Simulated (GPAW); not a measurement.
The system is MnIr.

```
Ir Mn
1.0
     2.72590    0.00000    0.00000
     0.00000    2.72590    0.00000
     0.00000    0.00000    3.64300
Ir Mn
1 1
Direct
  0.00000 0.00000 0.00000
  0.50000 0.50000 0.50000
```

Base run:

* Program: GPAW 26.7.0
* Functional: PBEsol
* Potentials or basis: PAW data sets generated in the run's folder for this functional
* Cutoff: 600 eV
* Basis: pw
* k mesh: 10 × 10 × 7
* Occupations: fermi-dirac, width 0.05 eV
* Spin: no spin polarisation

Its results: band gap on the k mesh none (metal or under the smearing width); pressure -26.4 GPa.

The run is repeated on the same cell with these changes: spin from no spin polarisation to collinear spin, ferromagnetic start. What comes out?

Band gap on the k mesh none (metal or under the smearing width); pressure -20.1 GPa; net moment 1.53 μB per cell; site moments Ir -0.15; Mn +1.63 μB.

Time and hardware: of two timed runs behind this (PBEsol single point; inputs of 2 atoms), the shorter needed 46 s of wall time and the longer 2.2 min, on one thread of Intel Xeon Platinum 8259CL (Skylake/Cascade Lake). The hosts were shared with other jobs, which can slow a run.
